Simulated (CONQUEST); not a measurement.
# Pt under changes of volume

One of the cells (15.080 Å³/atom); the others are scaled copies at fixed shape and fractional positions:

```xyz
2
Lattice="2.7731 0.0000 0.0000 0.0000 2.7731 0.0000 0.0000 0.0000 3.9218" Properties=species:S:1:pos:R:3 pbc="T T T"
Pt    0.0000    0.0000    0.0000
Pt    1.3866    1.3866    1.9609
```

* Program: CONQUEST 1.3
* Functional: PBE
* Potentials or basis: PseudoDojo NC PBE, SZP, grid of 32 × 32 × 40 points
* k mesh: 10 × 10 × 7
* Occupations: fermi-dirac, width 0.05 eV
* Spin: no spin polarisation

```csv
volume (Å³/atom),energy over the lowest point (meV/atom),pressure (GPa)
14.175,?,?
14.477,158.23,35.6
14.778,100.24,26.7
15.080,57.13,19.5
15.381,27.12,13.0
15.683,8.27,7.4
15.985,0.00,1.8
```

Question: What does the run at 14.175 Å³/atom give?

Answer: Energy over the lowest point 234.00 meV/atom; pressure 45.1 GPa.

Worked out: A Birch-Murnaghan fit of order 3 (a polynomial in V^(-2/3)) to the other rows has its minimum at 16.12 Å³/atom, just outside them, with B0 = V·E''(V) = 240 GPa and B' = 5.8. It gives 233.08 meV/atom at 14.175 Å³/atom, against the run's 234.00, and -dE/dV = 44.6 GPa, against 45.1.

Energies are extrapolated to zero smearing.

Caveats: the atomic basis is small; the basis of atomic orbitals isn't converged, which shifts pressures, moduli and gaps; the run breaks the cell's symmetry a little.

Time and hardware: 7 timed runs behind this (PBE equation of state) needed 28 to 37 s of wall time each (median 30 s), on one thread of Intel Xeon 6975P-C (Granite Rapids). Launch command: `OMP_NUM_THREADS=1 Conquest`. The hosts were shared, so the times are rough.
